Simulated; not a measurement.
AlCl₃: energy along a strain

AlCl₃, C2/m, a = 5.941 Å, b = 10.285 Å, c = 6.193 Å, β = 108.2°. The structure is a COD entry; whether it is the stable form wasn't checked. The program: PBE+D3(BJ), PAW, 420 eV, Γ-centred 6×6×4 mesh on 8 atoms, Gaussian smearing 0.05 eV; no spin polarisation. Cell vectors (Å): 2.971 -5.142 0.000; 2.971 5.142 0.000; -1.933 0.000 5.883. The cell is strained by x per cent times the pattern (0 1 0 0 0 0) in the order xx yy zz yz xz xy (engineering shears), with fractional coordinates held. y is the free energy over the start, V0 = 22.471 Å³/atom.

```tsv
x (%)	y (meV/atom)
-2.00	?
-1.50	1.83
-1.00	0.80
-0.50	0.20
0.00	0.00
0.50	0.19
1.00	0.77
1.50	1.71
1.75	2.31
2.00	3.00
```

Task: Fit y = c2 x² + c3 x³ to the other rows, get the stiffness along the pattern, and predict the missing energy.

Result: Least squares on the rows shown. y = 0.7860 x² − 0.01792 x³. The clamped-ion stiffness p·C·p = 2 × 7.860 eV × 160.2 / 22.471 Å³ = 112 GPa, which is C22 in these axes. At x = -2.00 the fit asked for gives 3.29 meV/atom. The run gave 3.30 meV/atom, so the fit is 0.01 meV/atom too low, a small miss on the scale of the series.

Cost: 10 runs of about 2.2 core-minutes in all, on Arm Neoverse V2 (shared hosts).